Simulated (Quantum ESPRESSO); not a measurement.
Sn2Pt under changes of volume

One of the cells (22.102 Å³/atom); the others are scaled copies at fixed shape and fractional positions:

```
CELL_PARAMETERS angstrom
0.00000 3.21250 3.21250
3.21250 0.00000 3.21250
3.21250 3.21250 0.00000
ATOMIC_POSITIONS crystal
Pt 0.00000 0.00000 0.00000
Sn 0.75000 0.75000 0.75000
Sn 0.25000 0.25000 0.25000
```

- Program: Quantum ESPRESSO 7.5
- Functional: r2SCAN
- Potentials or basis: SG15 PBE 1.2
- Cutoff: 952 eV
- Density cutoff: 3810 eV
- k mesh: 4 × 4 × 4
- Occupations: fermi-dirac, width 0.05 eV
- Spin: no spin polarisation

```tsv
volume (Å³/atom)	energy over the lowest point (meV/atom)	pressure (GPa)
20.776	?	?
21.218	25.05	7.2
21.660	9.22	4.2
22.102	1.15	1.5
22.544	0.00	-0.8
22.986	4.97	-2.9
23.428	15.38	-4.7
```

**Question.** What does the run at 20.776 Å³/atom give?

**Answer.** Energy over the lowest point 49.63 meV/atom; pressure 10.5 GPa.

Worked out: A Birch-Murnaghan fit of order 3 (a polynomial in V^(-2/3)) to the other rows has its minimum at 22.40 Å³/atom with B0 = V·E''(V) = 117 GPa and B' = 5.0. It gives 49.65 meV/atom at 20.776 Å³/atom, against the run's 49.63, and -dE/dV = 10.6 GPa, against 10.5.

Energies are extrapolated to zero smearing.

Caveats: all runs use coarse meshes; the potentials were made for another functional, which shifts forces and pressure.

Time and hardware: 7 timed runs behind this (r2SCAN single point; inputs of 3 atoms) took 2.6 to 3 min of wall time each (median 2.9 min), on 2 MPI ranks of Arm Neoverse V1. Launch command: `OMP_NUM_THREADS=1 mpirun -n 2 pw.x -nk 2 -in pw.in > pw.out`. The hosts were shared, so the times are rough.
